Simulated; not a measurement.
CaO₂H₂ (started from an entry of an open crystallographic database) with hydrogen sites as listed at its r2SCAN+rVV10 geometry, run in a PAW code at 4 levels of theory. (Simulation; spin polarisation is off.)

The r2SCAN input:
```yaml
crystal:
  lattice:
    - [3.5676648908, 0.0, 0.0]
    - [-1.7838324454, 3.0896884276, 0.0]
    - [0.0, 0.0, 4.76289822]
  atoms:
    - { symbol: Ca, position: [0.0, 0.0, 0.0] }
    - { symbol: H, position: [0.3333333333, 0.6666666667, 0.5574695132] }
    - { symbol: H, position: [0.6666666667, 0.3333333333, 0.4425304868] }
    - { symbol: O, position: [0.3333333333, 0.6666666667, 0.7597711796] }
    - { symbol: O, position: [0.6666666667, 0.3333333333, 0.2402288204] }
kpoints:
  mp_grid: { grid: [12, 12, 6] }
  band_path:
    path:
      - [0.0, 0.0, 0.0]
      - [0.5, 0.0, 0.0]
      - [0.3333333333, 0.3333333333, 0.0]
      - [0.0, 0.0, 0.5]
      - [0.5, 0.0, 0.5]
      - [0.3333333333, 0.3333333333, 0.5]
    npoints: 1
hamiltonian:
  xc: r2scan
scf:
  occupations: { method: fixed }
  n_extra_bands: 5
output:
  forces: true
  stress: true
  eigenvalues: true
```

Main results, then, where recorded, the levels near the gap in eV from the Fermi energy (columns number the bands from 0), one row a point of the path (Γ, M, K, A, L, H):
```
Crystal: 5 atoms, lattice volume = 52.501 Å³
Symmetry: 12 space group operations
Space group: P-3m1 (ITA 164)
```
```
Basis set: ecut = 500 eV, 1361 PW (Γ)
k-points: 100 of 864
SCF 1 converged in 6 iterations: F = -2995.615407 eV  dr2 = 6.20e-8
Free energy (F): -2995.615407 eV
Fermi energy:    2.820596 eV
--- Forces (eV/Å), atoms counted from 1 ---
  atom   1  Ca      0.00000      0.00000      0.00000
  atom   2  H       0.00000      0.00000      0.06280
  atom   3  H       0.00000      0.00000    -0.06280
  atom   4  O       0.00000      0.00000    -0.05319
  atom   5  O       0.00000      0.00000      0.05319
--- Stress (GPa, compression-positive) ---
        0.876845       0.000000       0.000000
        0.000000       0.876845       0.000000
        0.000000       0.000000       0.507145
  P = ⅓ Tr σ = 0.7536 GPa (7.536 kbar)
```
```tsv
band_7	band_8	band_9	band_10	band_11	band_12	band_13	band_14
-3.496	-1.178	-1.178	0.000	0.000	5.003	8.248	8.730
-4.422	-1.988	-0.843	-0.758	-0.608	6.586	8.045	8.638
-4.484	-1.688	-1.236	-1.236	-0.166	7.494	7.864	7.864
-4.615	-0.979	-0.979	-0.254	-0.254	6.671	7.925	8.533
-4.409	-1.269	-1.062	-0.971	-0.300	7.549	8.613	9.347
-4.598	-1.074	-1.074	-0.972	-0.925	8.683	8.683	9.053
```

The r2SCAN gap is direct at Γ: 5.00 eV.

Q: In the first input these blocks are replaced (the band path and keys that only write files left aside):
```yaml
kpoints:
  mp_grid: { grid: [6, 6, 4] }
hamiltonian:
  xc: r2scanh
```
What comes out?

A:
```
Basis set: ecut = 500 eV, 1361 PW (Γ)
k-points: 24 of 144
SCF 1 stopped early in 3 iterations: F = -2995.615324 eV  dr2 = 6.46e-4
SCF 2 stopped early in 5 iterations: F = -2995.228033 eV  dr2 = 1.12e-7
hybrid outer 1: dexx = +4.457e-4 eV, tail = 5.67e-7 eV
SCF 3 converged in 3 iterations: F = -2995.228041 eV  dr2 = 7.43e-10
hybrid outer 2: dexx = +1.036e-8 eV, tail = 1.80e-9 eV, Δε = 2.20e-4 eV, ΔF = 1.76e-3 eV/Å
Free energy (F): -2995.228041 eV
Fermi energy:    2.214899 eV
--- Forces (eV/Å), atoms counted from 1 ---
  atom   1  Ca      0.00000      0.00000      0.00000
  atom   2  H       0.00000      0.00000      0.23935
  atom   3  H       0.00000      0.00000    -0.23935
  atom   4  O       0.00000      0.00000    -0.20201
  atom   5  O       0.00000      0.00000      0.20201
--- Stress (GPa, compression-positive) ---
        0.628583       0.000000       0.000000
        0.000000       0.628583       0.000000
        0.000000       0.000000      -0.639872
  P = ⅓ Tr σ = 0.2058 GPa (2.058 kbar)
```
```tsv
band_7	band_8	band_9	band_10	band_11	band_12	band_13	band_14
-3.510	-1.209	-1.209	0.000	0.000	5.886	9.345	9.864
-4.461	-2.041	-0.870	-0.787	-0.621	7.570	9.066	9.596
-4.530	-1.742	-1.267	-1.267	-0.177	8.499	8.882	8.882
-4.663	-1.001	-1.001	-0.265	-0.265	7.590	8.968	9.646
-4.460	-1.302	-1.090	-0.996	-0.316	8.595	9.667	10.258
-4.649	-1.098	-1.098	-1.011	-0.956	9.775	9.775	10.206
```
With r2SCANh the gap is 5.89 eV and direct, at Γ. The mean pressure at these positions is +0.2 GPa, compression counted positive. (The program warns that its thresholds are loose for a hybrid's stress.)

Q: Another run on the same cell gave
```
Basis set: ecut = 420 eV, 993 PW (Γ)
k-points: 24 of 144
SCF 1 stopped early in 2 iterations: F = -2987.931256 eV  dr2 = 2.91e-5
SCF 2 stopped early in 7 iterations: F = -2988.473183 eV  dr2 = 6.79e-7
hybrid outer 1: dexx = +9.757e-3 eV, tail = 1.63e-5 eV
SCF 3 converged in 4 iterations: F = -2988.473241 eV  dr2 = 3.06e-10
hybrid outer 2: dexx = +2.284e-7 eV, tail = 4.78e-9 eV, Δε = 1.15e-3 eV, ΔF = 4.75e-3 eV/Å
Free energy (F): -2988.473241 eV
Fermi energy:    2.010516 eV
--- Forces (eV/Å), atoms counted from 1 ---
  atom   1  Ca      0.00000      0.00000      0.00000
  atom   2  H       0.00000      0.00000      0.25469
  atom   3  H       0.00000      0.00000    -0.25469
  atom   4  O       0.00000      0.00000    -0.18797
  atom   5  O       0.00000      0.00000      0.18797
--- Stress (GPa, compression-positive) ---
        1.527143       0.000000       0.000000
        0.000000       1.527143       0.000000
        0.000000       0.000000       0.295011
  P = ⅓ Tr σ = 1.1164 GPa (11.164 kbar)
```
```tsv
band_7	band_8	band_9	band_10	band_11	band_12	band_13	band_14
-3.505	-1.240	-1.240	0.000	0.000	6.132	9.761	10.134
-4.478	-2.088	-0.892	-0.813	-0.635	7.914	9.435	9.828
-4.549	-1.793	-1.291	-1.291	-0.187	8.894	9.205	9.205
-4.661	-1.024	-1.024	-0.273	-0.273	7.853	9.296	10.053
-4.483	-1.336	-1.116	-1.013	-0.330	8.952	9.976	10.564
-4.672	-1.119	-1.119	-1.056	-0.976	10.168	10.168	10.664
```
Which level of theory and mesh gave it?

A: It is HSE06, judged by the exchange loop and the size of the gap (a near hybrid could fit too), on 6×6×4; the blocks that differ from the first input, but for the band path:
```yaml
kpoints:
  mp_grid: { grid: [6, 6, 4] }
hamiltonian:
  xc: hse06
```
HSE06 gives a direct gap of 6.13 eV at Γ. With the atoms held, the mean pressure is +1.1 GPa (compression positive). (The program warns that its thresholds are loose for a hybrid's stress.)

PBE0. Against the first input these blocks differ (the band path and keys that only write files left aside):
```yaml
kpoints:
  mp_grid: { grid: [6, 6, 4] }
hamiltonian:
  xc: pbe0
```

```
Basis set: ecut = 420 eV, 993 PW (Γ)
k-points: 24 of 144
SCF 1 stopped early in 2 iterations: F = -2987.931049 eV  dr2 = 2.86e-5
SCF 2 stopped early in 6 iterations: F = -2988.904802 eV  dr2 = 1.56e-6
hybrid outer 1: dexx = +1.298e-2 eV, tail = 2.33e-5 eV
SCF 3 converged in 5 iterations: F = -2988.904943 eV  dr2 = 4.52e-10
hybrid outer 2: dexx = +6.700e-7 eV, tail = 8.86e-9 eV, Δε = 9.40e-4 eV, ΔF = 1.77e-3 eV/Å
Free energy (F): -2988.904943 eV
Fermi energy:    1.607676 eV
--- Forces (eV/Å), atoms counted from 1 ---
  atom   1  Ca      0.00000      0.00000      0.00000
  atom   2  H       0.00000      0.00000      0.24971
  atom   3  H       0.00000      0.00000    -0.24971
  atom   4  O       0.00000      0.00000    -0.18455
  atom   5  O       0.00000      0.00000      0.18455
--- Stress (GPa, compression-positive) ---
        1.423432       0.000000       0.000000
        0.000000       1.423432       0.000000
        0.000000       0.000000       0.213226
  P = ⅓ Tr σ = 1.0200 GPa (10.200 kbar)
```
```tsv
band_7	band_8	band_9	band_10	band_11	band_12	band_13	band_14
-3.510	-1.256	-1.256	0.000	0.000	6.867	10.546	10.881
-4.492	-2.119	-0.909	-0.824	-0.646	8.676	10.210	10.589
-4.564	-1.818	-1.312	-1.312	-0.194	9.664	9.975	9.975
-4.677	-1.038	-1.038	-0.279	-0.279	8.604	10.071	10.838
-4.500	-1.355	-1.132	-1.028	-0.338	9.727	10.752	11.316
-4.689	-1.136	-1.136	-1.073	-0.993	10.948	10.948	11.458
```

With PBE0 the gap is 6.87 eV and direct, at Γ. With the atoms held, the mean pressure is +1.0 GPa (compression positive). (The program warns that its thresholds are loose for a hybrid's stress.)

Small level splittings and stresses of the hybrids carry the error of their coarser meshes.

Totals of different functionals can't be compared.

The meshes of the hybrids are coarse, so their gaps aren't converged to the digits shown.

Cost: 7 timed runs behind this (inputs of 5 atoms) took 4.8 to 77 s of wall time each (median 51 s), on 4 threads of Intel Xeon at 2.5 GHz (Skylake/Cascade Lake). For example: PBE band structure, 4.8 s; r2SCAN single point, 7.6 s; r2SCAN+rVV10 relaxation, 51 s; PBE0 single point, 64 s; HSE06 single point, 69 s; r2SCANh single point, 77 s. Launch command: `dft run input.yaml --threads 4 --pin off --max-ram 7372MiB --backend cpu --events-out ev --progress --plain --runs-dir out`. This isn't a like-for-like benchmark. The hosts were shared with other jobs. The program was a development build.
